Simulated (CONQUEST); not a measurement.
MnI2:

```
I Mn
1.0
     4.16000    0.00000    0.00000
     0.00000    6.82000    0.00000
     0.00000    0.00000    7.20533
I Mn
4 2
Direct
  0.00000 0.75000 0.33333
  0.50000 0.75000 0.83333
  0.00000 0.25000 0.66667
  0.50000 0.25000 0.16667
  0.00000 0.00000 0.00000
  0.50000 0.00000 0.50000
```

| Property | Result |
| --- | --- |
| Program | CONQUEST 1.3 |
| Task | single point |
| Functional | PBEsol |
| Potentials or basis | PseudoDojo NC PBEsol, DZP, grid cutoff 150 Ha |
| k mesh | 7 × 4 × 4 |
| Occupations | fermi-dirac, width 0.05 eV |
| Spin | collinear spin, ferromagnetic start |
| Starting moments | [0.0, 0.0, 0.0, 0.0, 4.0, 4.0] μB |

On this cell: pressure -2.3 GPa; largest force 0.369 eV/Å; net moment 10.00 μB per cell; site moments I +0.11; Mn +4.77 μB; band gap on the k mesh 1.15 eV.

The same run follows on a disturbed copy (atoms moved at random, drawn with an rms of 0.05 Å):

```
I Mn
1.0
     4.16000    0.00000    0.00000
     0.00000    6.82000    0.00000
     0.00000    0.00000    7.20533
I Mn
4 2
Direct
  0.00820 0.74305 0.33169
  0.50820 0.74305 0.83169
  0.49457 0.25133 0.16663
  0.99457 0.25133 0.66663
  0.00867 0.99994 0.99858
  0.50867 0.99994 0.49858
```

What does the disturbed cell give?

The energy moves by +9.1 meV/atom; pressure -2.6 GPa; largest force 0.552 eV/Å; net moment 10.00 μB per cell; site moments I +0.11; Mn +4.78 μB; band gap on the k mesh 1.15 eV.

Forces on the atoms (eV/Å):
```
I   -0.016  0.551  0.005
I   -0.016  0.551  0.005
I    0.059 -0.448 -0.007
I    0.059 -0.448 -0.007
Mn  -0.042 -0.106  0.010
Mn  -0.042 -0.106  0.010
```

Stress tensor (GPa, compression positive):
```
-2.56  0.13 -0.03
 0.13 -2.73 -0.01
-0.03 -0.01 -2.62
```

Caveats: the box holds several primitive cells, so bands are folded and the points are those of the box's own zone; moments can come out somewhat high in this basis; spin-orbit coupling is left out, which moves the levels of the heavy elements; an odd mesh through Γ misses points on the zone boundary, where band edges often lie; the cell's inner coordinates are idealised or old, which leaves forces on the atoms; the basis of atomic orbitals isn't converged, which shifts pressures, moduli and gaps; this functional lacks dispersion, which binds the layers, so the pressure and a relaxed spacing across them are unreliable (some runs).

Cost: of two timed runs behind this (PBEsol single point), the shorter needed 67 s of wall time and the longer 73 s, on one thread of Intel Xeon 6975P-C (Granite Rapids). Launch command: `OMP_NUM_THREADS=1 Conquest`. The hosts were shared, so the times are rough.
